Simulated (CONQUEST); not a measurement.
## CdAu under changes of volume

One of the cells (18.297 Å³/atom); the others are scaled copies at fixed shape and fractional positions:

```xyz
2
Lattice="3.3200 0.0000 0.0000 0.0000 3.3200 0.0000 0.0000 0.0000 3.3200" Properties=species:S:1:pos:R:3 pbc="T T T"
Au    0.0000    0.0000    0.0000
Cd    1.6600    1.6600    1.6600
```

* Program: CONQUEST 1.3
* Functional: PBE
* Potentials or basis: PseudoDojo NC PBE, DZP, grid of 32 × 32 × 32 points
* k mesh: 8 × 8 × 8
* Occupations: fermi-dirac, width 0.05 eV
* Spin: no spin polarisation

```tsv
volume (Å³/atom)	energy over the lowest point (meV/atom)	pressure (GPa)
17.199	118.97	17.7
17.565	82.59	14.0
17.931	54.63	10.7
18.297	33.06	8.5
18.663	?	?
19.029	5.92	3.5
19.395	0.00	1.7
```

Question: What does the run at 18.663 Å³/atom give?

Answer: Energy over the lowest point 16.51 meV/atom; pressure 5.8 GPa.

Worked out: A Birch-Murnaghan fit of order 3 (a polynomial in V^(-2/3)) to the other rows has its minimum at 19.83 Å³/atom, just outside them, with B0 = V·E''(V) = 78 GPa and B' = 6.5. It gives 16.96 meV/atom at 18.663 Å³/atom, against the run's 16.51, and -dE/dV = 5.8 GPa, against 5.8.

Energies are extrapolated to zero smearing.

Caveats: the basis of atomic orbitals isn't converged, which shifts pressures, moduli and gaps.

Timing: 6 timed runs behind this (PBE equation of state) took 32 to 33 s of wall time each (median 33 s), on one thread of AMD EPYC 9R45 (Zen 5). Launch command: `Conquest`. The hosts were shared, so the times are rough.
